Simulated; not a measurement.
# Computed properties of YbN

```
Yb N
1.0
     0.00000    2.39260    2.39260
     2.39260    0.00000    2.39260
     2.39260    2.39260    0.00000
Yb N
1 1
Direct
  0.00000 0.00000 0.00000
  0.50000 0.50000 0.50000
```

Atoms are numbered in the order listed.

The cell is COD entry 9008771, as deposited and not checked against the literature; nothing was relaxed.

Where the f shell is localised, expect the real compound to differ from this run without U.

Spin–orbit coupling is left out, though it moves levels of the heavy atoms by tenths of an eV or more.

Methods: DFT, PBE, all-electron LAPW, scalar-relativistic; DFT, PBE, PAW with the program's default frozen-core files, scalar-relativistic.

For LAPW: a Γ-centred 12×12×12 k mesh, Fermi–Dirac smearing of 0.05 eV, basis error target 0.25 meV/atom, no spin polarisation. PAW takes a cutoff of 420 eV at this cell. The runs share mesh, smearing and spin set-up. Values come from LAPW unless marked.

```
Pressure at this cell                                                                                                  : 1.31 GPa
Band gap                                                                                                               : none: with an odd electron count and no spin polarisation the bands can't all be full, a metal in this set-up (spin order or a larger cell could open a gap)
Density of states at the Fermi level (0.2 eV bin)                                                                      : 3.22 states/eV per cell
Löwdin charges (with 0.04 e of the cell spilling out of the atomic basis, so their sizes and signs hang on that basis) : Yb1 0.50, N2 -0.46 e
Bader charges (from the PAW run)                                                                                       : Yb1 +1.67, N2 -1.67 e
Volume per atom                                                                                                        : 13.70 Å³
```

Of two timed runs behind this (inputs of 2 atoms), the shorter needed 12 s of wall time and the longer 35 s, on one thread (processor not recorded). The program was a development build.
